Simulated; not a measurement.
**Y: what the functional changes**

Aim: hold the geometry of Y and change the functional (LDA, PBEsol, r²SCAN), with LAPW and PAW, to see how pressure and electronic structure move.

Program: an electronic-structure code. Level of theory: DFT, scalar-relativistic, functionals as named in each step. These are calculated values, not measurements.

1 further run of the same task is left out (it didn't finish). Runs told in other sessions of the task aren't counted.

## (1) The structure to begin with

The structure is cubic, space group Fm-3m (No. 225). The conventional cell has a = 4.970 Å, b = 4.970 Å, c = 4.970 Å, α = 90.00°, β = 90.00°, γ = 90.00°. Around Y (site symmetry m-3m) lie 12 Y at 3.51 Å.

As a file:

```
CELL_PARAMETERS angstrom
0.00000 2.48500 2.48500
2.48500 0.00000 2.48500
2.48500 2.48500 0.00000
ATOMIC_POSITIONS crystal
Y 0.00000 0.00000 0.00000
```

## (2) LDA, LAPW

Input file input.yaml:

```yaml
crystal:
  lattice:
    - [0.0, 2.485, 2.485]
    - [2.485, 0.0, 2.485]
    - [2.485, 2.485, 0.0]
  atoms:
    - { symbol: "Y", position: [0.0, 0.0, 0.0] }
kpoints:
  mp_grid: { grid: [13, 13, 13] }
  band_path:
    path:
      - [0.0, 0.0, 0.0]
      - [0.5, 0.0, 0.5]
      - [0.625, 0.25, 0.625]
      - [0.375, 0.375, 0.75]
      - [0.0, 0.0, 0.0]
      - [0.5, 0.5, 0.5]
      - [0.5, 0.25, 0.75]
      - [0.5, 0.0, 0.5]
    npoints: 5
scf:
  occupations: { method: fermi_dirac, width: 0.05 }
hamiltonian:
  xc: lda
  pseudopotentials: { kind: all_electron, lapw: { basis_error: 0.001 } }
output:
  forces: true
  stress: true
  eigenvalues: true
```

Launch:

```
$ dft run input.yaml --threads 1 --pin off --max-ram 2048MiB --backend cpu --events-out ev --progress --plain --runs-dir out
```

## (3) LDA, PAW

Changes to input.yaml since step 2:

```diff
@@ -24,3 +24,3 @@
   xc: lda
-  pseudopotentials: { kind: all_electron, lapw: { basis_error: 0.001 } }
+  pseudopotentials: { kind: paw }
 output:
@@ -29 +29,2 @@
   eigenvalues: true
+  efg: { contact_densities: true }
```

## (4) PBEsol, LAPW

Changes to input.yaml since step 3:

```diff
@@ -23,4 +23,4 @@
 hamiltonian:
-  xc: lda
-  pseudopotentials: { kind: paw }
+  xc: pbesol
+  pseudopotentials: { kind: all_electron, lapw: { basis_error: 0.001 } }
 output:
@@ -29,2 +29 @@
   eigenvalues: true
-  efg: { contact_densities: true }
```

## (5) PBEsol, PAW

Changes to input.yaml since step 4:

```diff
@@ -24,3 +24,3 @@
   xc: pbesol
-  pseudopotentials: { kind: all_electron, lapw: { basis_error: 0.001 } }
+  pseudopotentials: { kind: paw }
 output:
@@ -29 +29,2 @@
   eigenvalues: true
+  efg: { contact_densities: true }
```

## (6) r²SCAN, LAPW

Changes to input.yaml since step 5:

```diff
@@ -23,4 +23,4 @@
 hamiltonian:
-  xc: pbesol
-  pseudopotentials: { kind: paw }
+  xc: r2scan
+  pseudopotentials: { kind: all_electron, lapw: { basis_error: 0.001 } }
 output:
@@ -29,2 +29 @@
   eigenvalues: true
-  efg: { contact_densities: true }
```

## (7) r²SCAN, PAW

Changes to input.yaml since step 6:

```diff
@@ -24,3 +24,3 @@
   xc: r2scan
-  pseudopotentials: { kind: all_electron, lapw: { basis_error: 0.001 } }
+  pseudopotentials: { kind: paw }
 output:
@@ -29 +29,2 @@
   eigenvalues: true
+  efg: { contact_densities: true }
```

(Steps that only read results are left out.)

**Question.** What will these runs give? Wanted: pressure, LDA; pressure, PBEsol; pressure, r²SCAN.

As calculated:

| quantity | value |
| --- | --- |
| pressure, LDA (LAPW) | -1.74 GPa |
| pressure, PBEsol (LAPW) | 0.20 GPa |
| pressure, r²SCAN (LAPW) | 3.31 GPa |

What this shows: At the same cell the pressure rises in the order LDA (-1.7 GPa) < PBEsol (0.2 GPa) < r²SCAN (3.3 GPa) (LAPW): the lower it is, the smaller the cell that the functional wants. Over the pairs set side by side here (LDA, PBEsol, r²SCAN), PAW stays within 0.01 GPa of LAPW.

Run times: 6 timed runs behind this took 2.2 to 5.2 s of wall time each (median 4.2 s), on one thread of Arm Neoverse V2. The hosts were shared, so the times are rough. The program was a development build.
